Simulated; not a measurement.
# CrBr2: relaxation of cell and atoms with revPBE+D4

CrBr2:

```
Br Cr
1.0
     3.74467   -1.83106    0.00000
     3.74467    1.83106    0.00000
    -0.72685    0.00000    6.46595
Br Cr
2 1
Cartesian
  2.0956 0.0000 4.9579
  4.6669 0.0000 1.5080
  0.0000 0.0000 0.0000
```

The cell is a database's computed one.

- Program: an electronic-structure code
- Task: relaxation of cell and atoms
- Functional: revPBE
- Dispersion: D4
- Potentials or basis: built-in PAW
- Cutoff: 420 eV (not typed: the program's choice for these potentials)
- k mesh: 8 × 8 × 4
- Occupations: fermi-dirac, width 0.05 eV
- Spin: collinear spin, ferromagnetic start
- Starting moments: [0.0, 0.0, 3.0] μB

* Relaxed volume: 25.70 Å³/atom
* Relaxed cell: a = 3.924 Å, b = 3.924 Å, c = 6.129 Å, α = 93.96°, β = 93.96°, γ = 55.04°
* Space group after relaxing (to 0.05 Å): C2/m (No. 12)
* Energy gained by relaxing: 17.4 meV/atom
* Ionic steps: 10
* Pressure after relaxing: 0.0 GPa
* Net moment: 4.00 μB per cell
* Absolute moment: 4.16 μB per cell
* Site moments: Br -0.01; Cr +3.50 μB

The path:
```
step  energy change (eV)  largest force (eV/Å)  volume (Å³)
   1              0.0000                0.4200        88.67
   2             -0.0047                0.2467        88.80
   3             -0.0254                0.2261        87.05
   4             -0.0312                0.1061        81.55
   5             -0.0498                0.1198        75.94
   6             -0.0529                0.0055        77.20
   7             -0.0535                0.0022        77.32
   8             -0.0536                0.0004        77.18
   9             -0.0537                0.0001        77.10
  10             -0.0521                0.0005        77.10
```

Final structure:
```xyz
3
Lattice="3.4794 -1.8129 0.0568 3.4794 1.8129 0.0568 -0.5773 0.0000 6.1020" Properties=species:S:1:pos:R:3 pbc="T T T"
Br    2.0128    0.0000    4.6257
Br    4.3686    0.0000    1.5899
Cr    0.0000    0.0000    0.0000
```

It took 28 s on 2 threads of AMD EPYC 9R45 96-Core Processor (Zen 5), on a shared host, peak memory 0.59 GiB.

Caveat: the plane-wave basis is chosen anew once the cell has moved, so the energies of steps on either side of that aren't comparable; the PAW data sets come from PBE, with cores solved anew for the run's functional, which leaves a small shift of forces and pressure.
